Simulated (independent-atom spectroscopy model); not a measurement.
Simulated for a thin foil from relativistic binary-encounter-Bethe cross sections with tabulated yields, Coster-Kronig feeding and branching; no absorption or detector response. Only a fixed set of main lines is modelled (Kα, Kβ; from Sc Lℓ, Lη, Lα, Lβ1-4,6,15, Lγ1-3; from Gd Mα and Mβ, which are rough), and Siegbahn partners within 80 eV are merged at their weighted mean. Lines under 0.5 % are left out. Conditions: 200 keV beam, spectrum up to 20 keV.

**Question.** Every element of the compound shows at least one peak. Which elements are present, and in what ratio?

```tsv
energy (keV)	relative intensity
0.392	46.5
1.239	63.7
1.272	24.7
5.546	4.2
6.269	100.0
6.284	1.2
6.940	8.6
6.977	44.3
7.097	12.1
7.116	0.98
7.367	16.9
8.105	7.7
8.413	5.0
```

In this model the signal per atom, relative to the largest, is 0.465 for the peak at 0.392, 1.00 for the peak at 6.269.

**Answer.** TbN. Assignments: 0.392 N Kα1,2, 1.239 Tb Mα1,2, 1.272 Tb Mβ, 5.546 Tb Lℓ, 6.269 Tb Lα1,2, 6.284 Tb Lη, 6.940 Tb Lβ4, 6.977 Tb Lβ1, 7.097 Tb Lβ3, 7.116 Tb Lβ6, 7.367 Tb Lβ2,15, 8.105 Tb Lγ1, 8.413 Tb Lγ2,3. Intensity over signal per atom gives N 46.5/0.465 ≈ 100, Tb 100.0/1.00 ≈ 100, in the ratio 1 : 1.
